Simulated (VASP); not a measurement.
Here is a VASP 6.6.1 calculation.

Contents of INCAR:

```
ALGO = Fast
EDIFF = 1E-7
ENCUT = 520
GGA = PE
ISIF = 2
ISMEAR = 0
IVDW = 12
LASPH = True
LCHARG = False
LREAL = False
LWAVE = False
NBANDS = 16
NELM = 80
PREC = Accurate
SIGMA = 0.1
```

KPOINTS

```
k-points
0
Gamma
  6 6 6
```

File POSCAR:

```
YSe
1.0
    0.0000000000      2.8783834000      2.8783834000
    2.8783834000      0.0000000000      2.8783834000
    2.8783834000      2.8783834000      0.0000000000
Y Se
1 1
Direct
    0.5000000000      0.5000000000      0.5000000000
    0.0000000000      0.0000000000      0.0000000000
```

Potentials or basis: VASP PAW PBE potentials, release 64 (Y_sv, Se).

Launch:

```sh
$ cat potpaw_PBE.64/Y_sv/POTCAR potpaw_PBE.64/Se/POTCAR > POTCAR
$ mpirun -np 1 vasp_std > vasp.out
```

Question: Estimate the band gap on the k mesh.

Answer: None (metal or under the smearing width).

Question: What does it give for the dispersion energy per atom?

Answer: -0.416 eV.

Question: Estimate the pressure.

Answer: -2.4 GPa.

Caveat: pairwise dispersion overbinds metals, which lowers pressure and volume.

Time and hardware: the PBE+D3(BJ) single point behind this (2 atoms in its input) took 19 s of wall time on one MPI rank of Intel Xeon Platinum 8488C (Sapphire Rapids). The host was shared with other jobs.
